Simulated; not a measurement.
Set up this calculation, as the native input.

```yaml
Task: band structure
Functional: PBEsol
Potentials_or_basis: all-electron LAPW, scalar-relativistic
Cutoff: 149 eV (chosen from the basis error)
Basis_error_allowed: 0.002 eV/atom
k_mesh: 6 × 6 × 6
Occupations: fermi-dirac, width 0.05 eV
Spin: no spin polarisation
```

Crystal: ThPb3.

```xyz
4
Lattice="4.8550 0.0000 0.0000 0.0000 4.8550 0.0000 0.0000 0.0000 4.8550" Properties=species:S:1:pos:R:3 pbc="T T T"
Th    0.0000    0.0000    0.0000
Pb    2.4275    2.4275    0.0000
Pb    2.4275    0.0000    2.4275
Pb    0.0000    2.4275    2.4275
```

The input as run:

input.yaml

```yaml
crystal:
  lattice:
    - [4.855, 0.0, 0.0]
    - [0.0, 4.855, 0.0]
    - [0.0, 0.0, 4.855]
  atoms:
    - { symbol: Th, position: [0.0, 0.0, 0.0] }
    - { symbol: Pb, position: [0.5, 0.5, 0.0] }
    - { symbol: Pb, position: [0.5, 0.0, 0.5] }
    - { symbol: Pb, position: [0.0, 0.5, 0.5] }
kpoints:
  mp_grid: { grid: [6, 6, 6] }
  band_path:
    path:
      - [0.0, 0.0, 0.0]
      - [0.0, 0.5, 0.0]
      - [0.5, 0.5, 0.0]
      - [0.0, 0.0, 0.0]
      - [0.5, 0.5, 0.5]
      - [0.0, 0.5, 0.0]
    npoints: 12
scf:
  occupations: { method: fermi_dirac, width: 0.05 }
hamiltonian:
  xc: pbesol
  pseudopotentials: { kind: all_electron, lapw: { basis_error: 0.002 } }
output:
  forces: true
  stress: true
  eigenvalues: true
```

Potentials or basis: all-electron LAPW, scalar-relativistic.

Launch:

```console
$ dft run input.yaml --threads 4 --pin off --max-ram 12288MiB --backend cpu --events-out ev --progress --plain --runs-dir out
```

Results of the run:

```
Pressure                : -0.9 GPa
Band gap along the path : none (metal or under the smearing width)
```

Caveat: spin-orbit coupling is left out, which moves the levels of the heavy elements.

Wall time 20 s on 4 threads of Intel(R) Xeon(R) Platinum 8375C CPU @ 2.90GHz (Ice Lake), with other jobs on the host, peak memory 0.58 GiB.
